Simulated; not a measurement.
# YOF: the cell at several levels of theory

The task here is to estimate one member of a computed series from the others.

Program: an electronic-structure code. PAW datasets, plane waves, zero pressure. No spin polarisation and no zero-point or thermal motion.

### The cell

Space group R-3m (No. 166), trigonal; conventional cell a = 3.797 Å, c = 18.890 Å, 13.10 Å³ an atom. Near Y stand 4 O at 2.24–2.35 Å and 4 F at 2.41–2.47 Å; near O stand 4 Y at 2.24–2.35 Å and 3 F at 2.64 Å; near F stand 4 Y at 2.41–2.47 Å and 3 F at 2.63 Å and 3 O at 2.64 Å.

The structure in full:

```
CELL_PARAMETERS angstrom
1.89850 1.09610 6.29667
-1.89850 1.09610 6.29667
0.00000 -2.19220 6.29667
ATOMIC_POSITIONS crystal
Y 0.24120 0.24120 0.24120
Y 0.75880 0.75880 0.75880
O 0.11700 0.11700 0.11700
O 0.88300 0.88300 0.88300
F 0.37200 0.37200 0.37200
F 0.62800 0.62800 0.62800
```

The first run:

Contents of input.yaml:

```yaml
crystal:
  lattice:
    - [1.8985, 1.0960994861, 6.2966666667]
    - [-1.8985, 1.0960994861, 6.2966666667]
    - [0.0, -2.1921989721, 6.2966666667]
  atoms:
    - { symbol: "Y", position: [0.2412, 0.2412, 0.2412] }
    - { symbol: "Y", position: [0.7588, 0.7588, 0.7588] }
    - { symbol: O, position: [0.117, 0.117, 0.117] }
    - { symbol: O, position: [0.883, 0.883, 0.883] }
    - { symbol: F, position: [0.372, 0.372, 0.372] }
    - { symbol: F, position: [0.628, 0.628, 0.628] }
kpoints:
  mp_grid: { grid: [8, 8, 8] }
hamiltonian:
  xc: pbe
scf:
  occupations: { method: fermi_dirac, width: 0.02 }
relax:
  f_tol: 0.005
  cell: {}
```

Started as:

```bash
dft run input.yaml --threads 2 --pin off --max-ram 29491MiB --backend cpu --events-out ev --progress --plain --runs-dir out
```

Among the steps run: Relaxing with PBE; r2SCAN: cell and atoms; PBEsol: cell and atoms; Relaxation with LDA.

One of the session's tables, all rows but one given; the rest of the session is left out.

It belongs to the step «The cells side by side». 

| level | a (Å) | c (Å) | volume (Å³/atom) |
| --- | --- | --- | --- |
| PBE | 3.820 | 19.103 | 13.410 |
| r2SCAN | 3.797 | 18.903 | 13.109 |
| PBEsol | 3.774 | 18.820 | 12.897 |
| LDA | ? | ? | ? |

**Question.** Estimate the row for LDA.

As computed: a (Å): 3.738; c (Å): 18.575; volume (Å³/atom): 12.485. In the column «a (Å)» it is the lowest.

In words: From the start to the first minimum the volume moved by +2.3 %. LDA gives the smallest cell and PBE the largest; they differ by 7.4 % in volume, a mean of 2.4 % in length.

Wall-clock times with 6 atoms in the input: PBEsol relaxation, 23 s; LDA relaxation, 27 s; PBE relaxation, 28 s; r2SCAN relaxation, 47 s. They ran on 2 threads of AMD EPYC 7R13 (Zen 3). The times give a sense of scale, and aren't a controlled comparison. The hosts were shared, and the program was a development build.
